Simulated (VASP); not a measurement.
Here is a VASP 6.6.1 calculation.

File run.py:

```python
from ase.calculators.vasp import Vasp
from ase.dft.bandgap import bandgap
from ase.io import read

atoms = read('TiSe2.xyz')
calc = Vasp(
    directory='calc',
    xc='pbesol',
    pp='PBE',
    setups='gw',
    prec='Accurate',
    encut=550,
    ediff=1e-06,
    ismear=0,
    sigma=0.02,
    lreal=False,
    lasph=True,
    nelm=60,
    algo='Normal',
    isif=2,
    lwave=False,
    lcharg=False,
    kpts=[9, 9, 5],
    gamma=True,
)
atoms.calc = calc

print('energy (eV):', atoms.get_potential_energy())
print('free energy (eV):', atoms.get_potential_energy(force_consistent=True))
print('forces (eV/A):')
print(atoms.get_forces())
print('stress (eV/A^3, Voigt):', atoms.get_stress())
print('Fermi level (eV):', calc.get_fermi_level())
gap, top, bottom = bandgap(calc)
print('band gap (eV):', gap, 'from (spin, k, band)', top, 'to', bottom)
```

TiSe2.xyz

```xyz
3
Lattice="3.5360000000 0.0000000000 0.0000000000 -1.7680000000 3.0622658278 0.0000000000 0.0000000000 0.0000000000 6.0040000000" Properties=species:S:1:pos:R:3 pbc="T T T"
Se     1.7680000002      1.0207552758      4.4717792000
Se    -0.0000000002      2.0415105520      1.5322208000
Ti     0.0000000000      0.0000000000      0.0000000000
```

Potentials or basis: VASP PAW PBE potentials, release 64 (Se_GW, Ti_sv_GW).

Run with:

```console
$ python run.py
```

Task: What does it give for the pressure?

Result: -2.6 GPa.

Task: What does it give for the largest force?

Result: 0.083 eV/Å.

Task: Estimate the band gap on the k mesh.

Result: None (metal or under the smearing width).

Forces in eV/Å, atoms in the order of the input:
```
Se   0.000  0.000  0.083
Se   0.000  0.000 -0.083
Ti   0.000  0.000  0.000
```

Caveat: the PAW data sets were made with another functional, which shifts forces and pressure a little; this functional lacks dispersion, which binds the layers, so the pressure and a relaxed spacing across them are unreliable.

Cost: the PBEsol single point behind this (3 atoms in its input) took 53 s on one MPI rank of Intel Xeon Platinum 8488C (Sapphire Rapids). The host was shared with other jobs, which can slow a run.
